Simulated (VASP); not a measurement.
Write the native input for VASP 6.6.1 that does the following.

| Quantity | Value |
| --- | --- |
| Task | atomic charges |
| Functional | PBE |
| Potentials or basis | VASP PAW PBE potentials, release 64 (Ni, O) |
| Cutoff | 520 eV |
| k mesh | 11 × 11 × 6 |
| Occupations | gaussian, width 0.02 eV |
| Spin | collinear spin, ferromagnetic start |
| Starting moments | [1.0, 0.0, 0.0] μB |
| Further INCAR settings | ALGO = Normal; EDIFF = 1e-06 |

The structure of NiO2 lies in POSCAR:

```
NiO2
1.0
    2.7987818650      0.0000000000      0.0000000000
   -1.3993909325      2.4238161948      0.0000000000
    0.0000000000      0.0000000000      4.6182730000
Ni O
1 2
Direct
    0.0000000000      0.0000000000      0.5000000000
    0.3333333333      0.6666666667      0.2939610000
    0.6666666667      0.3333333333      0.7060390000
```

The cell comes from a database or a generator and needn't be the stable form of this composition.

These files were run (other wordings do the same):

INCAR

```
PREC = Accurate
ENCUT = 520
EDIFF = 1E-6
ISMEAR = 0
SIGMA = 0.02
LREAL = F
LASPH = T
NELM = 100
ALGO = Normal
ISIF = 2
LWAVE = F
LCHARG = T
ISPIN = 2
MAGMOM = 1 0 0
LORBIT = 11
LMAXMIX = 4
GGA = PE
LELF = T
LVHAR = T
```

KPOINTS

```
Automatic mesh
0
Gamma
  11 11 6
```

Potentials or basis: VASP PAW PBE potentials, release 64 (Ni, O).

Run with:

```bash
$ cat potpaw_PBE.64/Ni/POTCAR potpaw_PBE.64/O/POTCAR > POTCAR
$ mpirun -np 1 vasp_std > vasp.out
```

Results of the run:

```yaml
Pressure: 3.7 GPa
Largest_force: 0.031 eV/Å
Band_gap_on_the_k_mesh: 0.93 eV, indirect (least direct gap 1.19 eV)
Net_moment: 0.00 μB per cell
Valence_electrons_inside_the_program's_atomic_spheres: Ni 9.51; O 4.92
```

Caveat: an odd mesh through Γ misses points on the zone boundary, where band edges often lie.

Run time: 35 s on 1 thread of Intel(R) Xeon(R) 6975P-C (Granite Rapids), with other jobs on the host, peak memory 0.21 GiB.
